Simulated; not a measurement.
## InAs under changes of volume

One of the cells (28.529 Å³/atom); the others are scaled copies at fixed shape and fractional positions:

```
CELL_PARAMETERS angstrom
4.31140 0.00000 0.00000
-2.15570 3.73378 0.00000
0.00000 0.00000 7.08879
ATOMIC_POSITIONS crystal
In 0.33333 0.66667 0.00059
In 0.66667 0.33333 0.50059
As 0.33333 0.66667 0.37491
As 0.66667 0.33333 0.87491
```

Measurements of this composition are mostly on another form, of space group No. 216.

* Program: an electronic-structure code
* Functional: PBE
* Potentials or basis: built-in PAW polarizable
* Cutoff: 420 eV (not typed: the program's choice for these potentials)
* k mesh: 7 × 7 × 4
* Occupations: fermi-dirac, width 0.05 eV
* Spin: no spin polarisation

| volume (Å³/atom) | energy over the lowest point (meV/atom) | pressure (GPa) | largest force (eV/Å) |
| --- | --- | --- | --- |
| 26.817 | ? | ? | ? |
| 27.387 | 29.12 | 4.5 | 0.019 |
| 27.958 | 15.44 | 3.2 | 0.014 |
| 28.529 | 6.33 | 2.0 | 0.009 |
| 29.099 | 1.33 | 0.9 | 0.004 |
| 29.670 | 0.00 | -0.1 | 0.000 |
| 30.240 | 1.94 | -1.0 | 0.005 |

What does the run at 26.817 Å³/atom give?

Energy over the lowest point 47.88 meV/atom; pressure 6.0 GPa; largest force 0.023 eV/Å.

Worked out: A Birch-Murnaghan fit of order 3 (a polynomial in V^(-2/3)) to the other rows has its minimum at 29.61 Å³/atom with B0 = V·E''(V) = 48 GPa and B' = 4.7 at fixed shape and positions, which overstates the stiffness. It gives 47.89 meV/atom at 26.817 Å³/atom, against the run's 47.88, and -dE/dV = 6.0 GPa, against 6.0.

Energies are extrapolated to zero smearing.

Timing: 7 timed runs behind this (PBE single point; inputs of 4 atoms) needed 2.3 to 3.5 s of wall time each (median 2.5 s), on 2 threads of Intel Xeon Platinum 8581C (Emerald Rapids). Launch command: `dft run input.yaml --threads 2 --pin off --max-ram 5120MiB --backend cpu --events-out ev --progress --plain --runs-dir out`. The hosts were shared with other jobs. The program was a development build.
